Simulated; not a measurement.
## Na2MoO4 and a variant

Base: a COD entry, ions relaxed with PBE at fixed cell.

```yaml
crystal:
  lattice:
    - [0.00000, 4.55444, 4.55444]
    - [4.55444, 0.00000, 4.55444]
    - [4.55444, 4.55444, 0.00000]
  atoms:
    - { symbol: Na, position: [0.62500, 0.62500, 0.62500] }
    - { symbol: Na, position: [0.12500, 0.62500, 0.62500] }
    - { symbol: Na, position: [0.62500, 0.62500, 0.12500] }
    - { symbol: Na, position: [0.62500, 0.12500, 0.62500] }
    - { symbol: Mo, position: [0.00000, 0.00000, 0.00000] }
    - { symbol: Mo, position: [0.25000, 0.25000, 0.25000] }
    - { symbol: O, position: [0.88707, 0.88707, 0.88707] }
    - { symbol: O, position: [0.91120, 0.36293, 0.36293] }
    - { symbol: O, position: [0.88707, 0.88707, 0.33880] }
    - { symbol: O, position: [0.36293, 0.91120, 0.36293] }
    - { symbol: O, position: [0.33880, 0.88707, 0.88707] }
    - { symbol: O, position: [0.36293, 0.36293, 0.36293] }
    - { symbol: O, position: [0.88707, 0.33880, 0.88707] }
    - { symbol: O, position: [0.36293, 0.36293, 0.91120] }
```

Atoms are numbered from 1 in the order listed; like atoms form one site, named after its first atom.

Method: Kohn–Sham DFT, PBE, plane waves and PAW, scalar-relativistic, 420 eV cutoff, Γ-centred 4×4×4 k-points, Fermi–Dirac smearing 0.02 eV.

Gradients in 10²¹ V/m²:

```
site               atoms  V_zz base  η base  V_zz variant  η variant
  Na          1, 2, 3, 4       1.00    0.00          1.01       0.14
  Mo                5, 6       0.00       –          0.66       0.00
   O  7, 8, 9, 10, 11, …       2.43    0.00          2.36       0.03
```

Q: Which change was made?
A. equal xy, yz and zx engineering shear strains of -4 %, ions at fixed fractional positions
B. x compressed by 1 %, ions at fixed fractional positions
C. volume scaled by 0.96, ions at fixed fractional positions
D. atom 5 (Mo) moved by 0.05 Å along (0.000, 0.050, 0.000) Å

A: B. The largest change of V_zz is on Mo, from 0.00 to 0.66. In per cent, |V_zz| changes by +1 on Na, -3 on O (all sites that start above 0.5).

Without spin–orbit coupling (the program notes it for Mo) the gradients can shift by some per cent, and by up to a factor of two, as the program warns.

Cost: 5 timed runs behind this (inputs of 14 atoms) took 9.6 to 26 s of wall time each (median 14 s), on one thread of Arm Neoverse V2. Launch command: `dft run input.yaml --threads 1 --pin off --max-ram 2560MiB --backend cpu --events-out ev --progress --plain --runs-dir out`. The hosts were shared, and the program was a development build.
